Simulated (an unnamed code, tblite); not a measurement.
YOF: GFN1-xTB, run from Python

These are simulated results from tblite 0.8.0, not measurements. The cell began as a database structure and was relaxed with r2SCAN in plane waves (unnamed code). It may be hypothetical. All runs are without spin polarisation.

Space group P4/nmm (No. 129), tetragonal; a = 3.833 Å, c = 5.450 Å in the conventional setting, 13.35 Å³ an atom. Y has 4 O at 2.24 Å and 4 F at 2.48 Å; O has 4 Y at 2.24 Å; F has 4 Y at 2.48 Å.

tblite solves periodic systems at the zone centre alone, so the script builds a cluster of 3×3×2 conventional cells (108 atoms), which folds in a coarse mesh of k points.

Input script:

```python
import json
from ase import Atoms
from ase.build import make_supercell
from ase.units import Bohr, GPa, Hartree
from tblite.interface import Calculator

atoms = Atoms(['Y', 'Y', 'O', 'O', 'F', 'F'],
              cell=[[3.83312516, 0.0, 0.0], [0.0, 3.83312516, 0.0], [0.0, 0.0, 5.45014323]],
              scaled_positions=[[0.5, 0.0, 0.71132532], [0.0, 0.5, 0.28867468], [0.0, 0.0, 0.5], [0.5, 0.5, 0.5], [0.5, 0.5, 0.0], [0.0, 0.0, 0.0]],
              pbc=True)
cluster = make_supercell(atoms, [[3, 0, 0], [0, 3, 0], [0, 0, 2]])
calc = Calculator('GFN1-xTB', cluster.numbers, cluster.positions / Bohr, lattice=cluster.cell[:] / Bohr, periodic=cluster.pbc)
calc.set('temperature', 0.02 / Hartree)
calc.set('max-iter', 150)
res = calc.singlepoint()
levels = res.get('orbital-energies') * Hartree
nv = round(res.get('orbital-occupations').sum() / 2)
cells = len(cluster) // len(atoms)
out = {'energy_per_cell': res.get('energy') * Hartree / cells, 'homo': levels[nv - 1], 'lumo': levels[nv],
       'stress': (-res.get('virial') * Hartree / cluster.get_volume() / GPa).tolist(), 'charges': res.get('charges')[:len(atoms)].tolist(), 'electrons': 2 * nv / cells}
json.dump(out, open('results.json', 'w'))
for key, value in out.items():
    print(key, value)
```

Command: `python run.py`.

The log:

```
------------------------------------------------------------
  cycle        total energy    energy error   density error
------------------------------------------------------------
      1     -356.1598504931  -3.5586027E+02   1.1188776E+00
      2     -270.2014473409   8.5958403E+01   2.3767122E+00
      3     -368.8472334841  -9.8645786E+01   8.0878239E-01
      4     -387.4310872370  -1.8583854E+01   4.6200344E-01
      5     -387.2802934562   1.5079378E-01   4.0438168E-01
      6     -393.6670607492  -6.3867673E+00   1.3311958E-01
      7     -394.5284777212  -8.6141697E-01   6.4265961E-02
      8     -394.7462713600  -2.1779364E-01   3.6968524E-02
      9     -394.7652861869  -1.9014827E-02   2.6897019E-02
     10     -394.7611204439   4.1657430E-03   3.0858224E-02
     11     -394.7575203634   3.6000805E-03   2.5637076E-02
     12     -394.7593785293  -1.8581659E-03   2.2834984E-02
     13     -394.7611082709  -1.7297415E-03   2.2562638E-02
     14     -394.7626911791  -1.5829082E-03   2.2329459E-02
     15     -394.7768899249  -1.4198746E-02   2.0035226E-02
     16     -394.7416901921   3.5199733E-02   2.5646108E-02
     17     -394.7230078327   1.8682359E-02   2.8751047E-02
     18     -394.7428207563  -1.9812924E-02   2.5931289E-02
     19     -394.7951500663  -5.2329310E-02   1.6737187E-02
     20     -394.7726741978   2.2475869E-02   2.0573580E-02
     21     -394.8227982800  -5.0124082E-02   8.7232094E-03
     22     -394.8328775045  -1.0079224E-02   3.0211886E-03
     23     -394.8311398441   1.7376604E-03   4.5315570E-03
     24     -394.8341696900  -3.0298459E-03   5.6392592E-04
     25     -394.8341931836  -2.3493610E-05   3.6657583E-04
     26     -394.8334892890   7.0389465E-04   2.1901080E-03
     27     -394.8341423192  -6.5303022E-04   6.7095080E-04
     28     -394.8341996084  -5.7289231E-05   2.4296841E-04
     29     -394.8342009016  -1.2932240E-06   2.2244878E-04
     30     -394.8341802409   2.0660765E-05   4.3093016E-04
     31     -394.8341892714  -9.0304665E-06   3.5286633E-04
     32     -394.8342067395  -1.7468176E-05   8.6328594E-05
     33     -394.8342070656  -3.2605038E-07   7.2659647E-05
     34     -394.8342078665  -8.0088438E-07   3.4983495E-06
------------------------------------------------------------

energy_per_cell -596.8881136599767
homo -16.171021040640735
lumo -16.17101802750161
stress [[3.2988461912245235, -1.2856180307155074e-05, 1.2771779301795438e-05], [-1.28561803072904e-05, 3.2988461912241003, -1.2771779310745807e-05], [1.2771779301608215e-05, -1.2771779310687395e-05, 2.5657785122125714]]
charges [0.8570334382176926, 0.8570597940242107, -0.518583973234291, -0.5185844715871184, -0.33845672476816535, -0.3384598567578121]
electrons 32.0
```

The cycle table is in hartree for the whole cluster, and the lines after it are in eV (the energy for one cell). The printed stress is in GPa and positive in compression, and the pressure is its mean diagonal.

GFN1-xTB gives no gap at the points read. On the same cell, plane-wave PBE (unnamed code, 6×6×6 k points and the special points) gives a gap of 5.11 eV and r2SCAN a gap of 5.59 eV; on shared hosts these took about 6.8 and 15 core-seconds on the 6-atom cell. Semilocal gaps usually lie below measured ones. This method closes a gap that PBE finds, a failure in kind.

The same script was run on cells scaled at fixed shape and fractional coordinates:

```json
{"volume (Å³/atom)": "11.74", "energy (meV/atom)": "61.7", "pressure (GPa, positive in compression)": "10.05", "gap (eV)": "0.00"}
{"volume (Å³/atom)": "12.55", "energy (meV/atom)": "22.2", "pressure (GPa, positive in compression)": "5.97", "gap (eV)": "0.00"}
{"volume (Å³/atom)": "13.35", "energy (meV/atom)": "0.0", "pressure (GPa, positive in compression)": "3.05", "gap (eV)": "0.00"}
{"volume (Å³/atom)": "14.15", "energy (meV/atom)": "-9.5", "pressure (GPa, positive in compression)": "0.84", "gap (eV)": "0.00"}
{"volume (Å³/atom)": "14.95", "energy (meV/atom)": "-9.1", "pressure (GPa, positive in compression)": "-0.92", "gap (eV)": "0.00"}
```

A Birch-Murnaghan fit puts the minimum at 14.51 Å³/atom, 8.7 % above the given cell, with a bulk modulus of 30.9 GPa at fixed shape.

xTB was fitted mostly to molecules, and a small cluster samples few k points, so gaps, pressures and kinks along a curve can be far from a solid's.

Spin-orbit coupling is left out.
